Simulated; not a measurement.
A crystal relaxed with r2SCAN has space group R-3:H (No. 148) and a = 5.154 Å, c = 14.151 Å.

```tsv
atom	site	x	y	z
Na	3b	0.3333	0.6667	0.1667
As	3a	0.0000	0.0000	0.0000
Xx	18f	0.9472	0.6028	0.2622
```

r2SCAN gives an indirect gap of 6.68 eV, from F to Γ; the least direct gap is 6.75 eV at Γ. With HSE06 the valence top lies at F and the conduction bottom at Γ, 8.29 eV higher; the smallest vertical gap, at Γ, is 8.35 eV. PBE gives an indirect gap of 5.81 eV, from F to Γ; the least direct gap is 5.88 eV at Γ. Meshes: r2SCAN 6×6×6, HSE06 4×4×4, PBE 6×6×6.

Question: Which element is Xx?
A. Cl
B. H
C. F
D. Br

Answer: C. Xx is F: an 8-atom cell of NaAsF6 (R-3) from a materials database. Na has 6 F at 2.29 Å; As has 6 F at 1.74 Å; F has 1 As at 1.74 Å and 1 Na at 2.29 Å.

Calculated for a static, non-magnetic cell.

The runs are scalar-relativistic, without spin-orbit coupling.

The meshes of the hybrids are coarse, so their gaps aren't converged to the digits shown.

Timing: 6 timed runs behind this (inputs of 8 atoms) needed 5.6 s to 2.2 min of wall time each (median 86 s), on 4 threads of Arm Neoverse V1. The hosts were shared with other jobs. The program was a development build.
